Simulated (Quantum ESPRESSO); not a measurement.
# HgSe (F-43m) in Quantum ESPRESSO: further runs, part 2 of 2

Quantum ESPRESSO 7.5. The steps go on from the part before.

## (3) Band structure, PBE, spin-orbit coupling, no magnetisation

pw.in reads:

```
&CONTROL
  calculation = 'scf'
  prefix = 'pwscf'
  outdir = './tmp'
  pseudo_dir = './pseudo'
  tprnfor = .true.
  tstress = .true.
  disk_io = 'low'
/
&SYSTEM
  ibrav = 0
  nat = 2
  ntyp = 2
  ecutwfc = 86
  nbnd = 52
  occupations = 'smearing'
  smearing = 'fd'
  degauss = 0.00367493
  noncolin = .true.
  lspinorb = .true.
/
&ELECTRONS
  conv_thr = 4d-10
  electron_maxstep = 120
  mixing_beta = 0.5
/
ATOMIC_SPECIES
Hg   200.5920 Hg.upf
Se    78.9710 Se.upf
CELL_PARAMETERS angstrom
   0.0000000000    3.0390000000    3.0390000000
   3.0390000000    0.0000000000    3.0390000000
   3.0390000000    3.0390000000    0.0000000000
ATOMIC_POSITIONS angstrom
Hg     0.0000000000    0.0000000000    0.0000000000
Se     4.5585000000    4.5585000000    4.5585000000
K_POINTS automatic
8 8 8 0 0 0
```

pp_density.in reads:

```
&INPUTPP
  prefix = 'pwscf'
  outdir = './tmp'
  filplot = 'density.dat'
  plot_num = 0
/
&PLOT
  nfile = 1
  filepp(1) = 'density.dat'
  iflag = 3
  output_format = 6
  fileout = 'density.cube'
/
```

pp_potential.in reads:

```
&INPUTPP
  prefix = 'pwscf'
  outdir = './tmp'
  filplot = 'potential.dat'
  plot_num = 11
/
&PLOT
  nfile = 1
  filepp(1) = 'potential.dat'
  iflag = 3
  output_format = 6
  fileout = 'potential.cube'
/
```

bands.in reads:

```
&CONTROL
  calculation = 'bands'
  prefix = 'pwscf'
  outdir = './tmp'
  pseudo_dir = './pseudo'
  disk_io = 'low'
  verbosity = 'high'
/
&SYSTEM
  ibrav = 0
  nat = 2
  ntyp = 2
  ecutwfc = 86
  nbnd = 52
  occupations = 'smearing'
  smearing = 'fd'
  degauss = 0.00367493
  noncolin = .true.
  lspinorb = .true.
/
&ELECTRONS
  conv_thr = 1d-08
  electron_maxstep = 120
  mixing_beta = 0.5
  diago_full_acc = .true.
  startingwfc = 'random'
/
ATOMIC_SPECIES
Hg   200.5920 Hg.upf
Se    78.9710 Se.upf
CELL_PARAMETERS angstrom
   0.0000000000    3.0390000000    3.0390000000
   3.0390000000    0.0000000000    3.0390000000
   3.0390000000    3.0390000000    0.0000000000
ATOMIC_POSITIONS angstrom
Hg     0.0000000000    0.0000000000    0.0000000000
Se     4.5585000000    4.5585000000    4.5585000000
K_POINTS crystal
60
 0.0000000000  0.0000000000  0.0000000000 1
 0.0625000000  0.0000000000  0.0625000000 1
 0.1250000000  0.0000000000  0.1250000000 1
 0.1875000000  0.0000000000  0.1875000000 1
 0.2500000000  0.0000000000  0.2500000000 1
 0.3125000000  0.0000000000  0.3125000000 1
 0.3750000000  0.0000000000  0.3750000000 1
 0.4375000000  0.0000000000  0.4375000000 1
 0.5000000000  0.0000000000  0.5000000000 1
 0.5000000000  0.0625000000  0.5625000000 1
 0.5000000000  0.1250000000  0.6250000000 1
 0.5000000000  0.1875000000  0.6875000000 1
 0.5000000000  0.2500000000  0.7500000000 1
 0.4375000000  0.3125000000  0.7500000000 1
 0.3750000000  0.3750000000  0.7500000000 1
 0.3375000000  0.3375000000  0.6750000000 1
 0.3000000000  0.3000000000  0.6000000000 1
 0.2625000000  0.2625000000  0.5250000000 1
 0.2250000000  0.2250000000  0.4500000000 1
 0.1875000000  0.1875000000  0.3750000000 1
 0.1500000000  0.1500000000  0.3000000000 1
 0.1125000000  0.1125000000  0.2250000000 1
 0.0750000000  0.0750000000  0.1500000000 1
 0.0375000000  0.0375000000  0.0750000000 1
 0.0000000000  0.0000000000  0.0000000000 1
 0.0625000000  0.0625000000  0.0625000000 1
 0.1250000000  0.1250000000  0.1250000000 1
 0.1875000000  0.1875000000  0.1875000000 1
 0.2500000000  0.2500000000  0.2500000000 1
 0.3125000000  0.3125000000  0.3125000000 1
 0.3750000000  0.3750000000  0.3750000000 1
 0.4375000000  0.4375000000  0.4375000000 1
 0.5000000000  0.5000000000  0.5000000000 1
 0.5250000000  0.4500000000  0.5250000000 1
 0.5500000000  0.4000000000  0.5500000000 1
 0.5750000000  0.3500000000  0.5750000000 1
 0.6000000000  0.3000000000  0.6000000000 1
 0.6250000000  0.2500000000  0.6250000000 1
 0.5833333333  0.2500000000  0.6666666667 1
 0.5416666667  0.2500000000  0.7083333333 1
 0.5000000000  0.2500000000  0.7500000000 1
 0.5000000000  0.2857142857  0.7142857143 1
 0.5000000000  0.3214285714  0.6785714286 1
 0.5000000000  0.3571428571  0.6428571429 1
 0.5000000000  0.3928571429  0.6071428571 1
 0.5000000000  0.4285714286  0.5714285714 1
 0.5000000000  0.4642857143  0.5357142857 1
 0.5000000000  0.5000000000  0.5000000000 1
 0.4821428571  0.4821428571  0.5357142857 1
 0.4642857143  0.4642857143  0.5714285714 1
 0.4464285714  0.4464285714  0.6071428571 1
 0.4285714286  0.4285714286  0.6428571429 1
 0.4107142857  0.4107142857  0.6785714286 1
 0.3928571429  0.3928571429  0.7142857143 1
 0.3750000000  0.3750000000  0.7500000000 1
 0.6250000000  0.2500000000  0.6250000000 1
 0.5937500000  0.1875000000  0.5937500000 1
 0.5625000000  0.1250000000  0.5625000000 1
 0.5312500000  0.0625000000  0.5312500000 1
 0.5000000000  0.0000000000  0.5000000000 1
```

Potentials or basis: PseudoDojo 0.4 FR PBE standard.

On the command line:

```bash
$ OMP_NUM_THREADS=1 pw.x -in pw.in > pw.out
$ OMP_NUM_THREADS=1 pp.x -in pp_density.in > pp_density.out
$ OMP_NUM_THREADS=1 pp.x -in pp_potential.in > pp_potential.out
$ OMP_NUM_THREADS=1 pw.x -in bands.in > bands.out
```

pw.out:

```text
This program is part of the open-source Quantum ESPRESSO suite
     for quantum simulation of materials; please cite
[... 9 lines left out ...]
     --------------------
     sticks:   dense  smooth     PW     G-vecs:    dense   smooth      PW
     Sum        1555    1555    451                40821    40821    6375

     Using Slab Decomposition

     bravais-lattice index     =            0
     lattice parameter (alat)  =       8.1217  a.u.
     unit-cell volume          =     378.8076 (a.u.)^3
     number of atoms/cell      =            2
     number of atomic types    =            2
     number of electrons       =        36.00
     number of Kohn-Sham states=           52
     kinetic-energy cutoff     =      86.0000  Ry
     charge density cutoff     =     344.0000  Ry
     scf convergence threshold =      4.0E-10
[... 455 lines left out ...]

  -105.2034-105.2034 -67.1957 -67.1957 -48.9329 -48.9328 -48.9327 -48.9327
   -38.9740 -38.9740 -38.9739 -38.9738 -38.0815 -38.0814 -38.0792 -38.0792
   -38.0792 -38.0791  -3.7246  -3.7057   1.4464   1.4595   1.5366   1.9542
     2.8337   3.1157   3.1158   3.3903   3.5199   3.8928   3.9010   4.0619
     6.2188   6.5042   6.6641   6.8009  12.6700  12.8667  14.2119  14.3163
    14.7278  15.5307  16.5535  16.7060  19.1364  19.3468  21.4914  21.5509
    21.5674  21.7366  21.9979  22.3323

     the Fermi energy is     9.2618 ev

!    total energy              =    -576.18033169 Ry
     estimated scf accuracy    <          1.3E-10 Ry
     smearing contrib. (-TS)   =      -0.00003768 Ry
     internal energy E=F+TS    =    -576.18029400 Ry

     The total energy is F=E-TS. E is the sum of the following terms:
     one-electron contribution =    -342.41833809 Ry
     hartree contribution      =     176.57409533 Ry
     xc contribution           =    -103.79038461 Ry
     ewald contribution        =    -306.54566663 Ry

     convergence has been achieved in   9 iterations

     Forces acting on atoms (cartesian axes, Ry/au):

     atom    1 type  1   force =     0.00000000    0.00000000   -0.00000000
     atom    2 type  2   force =     0.00000000    0.00000000    0.00000000

     Total force =     0.000000     Total SCF correction =     0.000000

     Computing stress (Cartesian axis) and pressure

          total   stress  (Ry/bohr**3)                   (kbar)     P=       41.38
   0.00028132   0.00000000   0.00000000           41.38        0.00        0.00
   0.00000000   0.00028132   0.00000000            0.00       41.38        0.00
   0.00000000   0.00000000   0.00028132            0.00        0.00       41.38

=------------------------------------------------------------------------------=
   JOB DONE.
=------------------------------------------------------------------------------=
```

Results:

```
Free energy            : -7839.3328 eV
Pressure               : 4.1 GPa
Band gap on the k mesh : none (metal or under the smearing width)
```

Levels at the corners of the path, in eV from the Fermi level:
| point | band 33 | band 34 | band 35 | band 36 | band 37 | band 38 | band 39 | band 40 |
| --- | --- | --- | --- | --- | --- | --- | --- | --- |
| Γ | -0.26 | -0.26 | -0.03 | -0.03 | -0.03 | -0.03 | 4.35 | 4.35 |
| X | -2.46 | -2.46 | -2.44 | -2.44 | 2.69 | 2.69 | 2.86 | 2.86 |
| W | -3.04 | -2.76 | -2.60 | -2.46 | 3.41 | 3.60 | 4.95 | 5.05 |
| K | -3.12 | -2.92 | -2.06 | -1.98 | 2.77 | 2.85 | 4.34 | 4.35 |
| Γ | -0.26 | -0.26 | -0.03 | -0.03 | -0.03 | -0.03 | 4.35 | 4.35 |
| L | -1.20 | -1.20 | -1.01 | -1.01 | 0.99 | 0.99 | 5.74 | 5.74 |
| U | -3.12 | -2.92 | -2.06 | -1.98 | 2.77 | 2.85 | 4.34 | 4.35 |
| W | -3.04 | -2.76 | -2.60 | -2.46 | 3.41 | 3.60 | 4.95 | 5.05 |
| L | -1.20 | -1.20 | -1.01 | -1.01 | 0.99 | 0.99 | 5.74 | 5.74 |
| K | -3.12 | -2.92 | -2.06 | -1.98 | 2.77 | 2.85 | 4.34 | 4.35 |
| U | -3.12 | -2.92 | -2.06 | -1.98 | 2.77 | 2.85 | 4.34 | 4.35 |
| X | -2.46 | -2.46 | -2.44 | -2.44 | 2.69 | 2.69 | 2.86 | 2.86 |

Caveat: some levels on the path didn't converge.
